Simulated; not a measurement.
## FeCo: how the free axis answers a strain

FeCo, Pm-3m, a = 2.845 Å. The structure is a Materials Project entry; whether it is the stable form wasn't checked. The program: PBE, PAW, 420 eV, Γ-centred 14×14×14 mesh on 2 atoms, Gaussian smearing 0.10 eV; collinear spin, largest moment 2.8 μB. Series: biaxial strain in the a-b plane, c and atoms relaxed; x is the strain in per cent. y is the change of c in per cent of 2.845 Å.

```tsv
x (%)	y (%)
-2.0	?
-1.0	1.22
0.0	0.00
1.0	-1.07
2.0	-2.04
3.0	-2.97
```

**Question.** Fit y = c1 x + c2 x² to the other rows, say what c1 measures, and predict the missing y.

**Answer.** Least squares on the rows shown. y = −1.142 x + 0.05269 x². With no stress along c, c1 = −2C12/C11 = -1.142. At x = -2.0 the fit asked for gives 2.49 %. The run gave 2.58 %, so the fit is 0.09 % too low, 1.6 % of the span of the series, against an rms of 0.02 % on the fitted rows. The row lies outside the fitted range. With a term in x³ added, a fit to the same known rows predicts 2.65 %, a smaller miss on the other side.

Only parallel moments were tried here.

Wall times with 2 atoms in the input, where recorded: PBE single point, 21 s; PBE cell relaxation (5 runs), 1.8 to 3 min each. They ran on one thread (processor not recorded). Each time covers all that its run computed. The program was a development build.
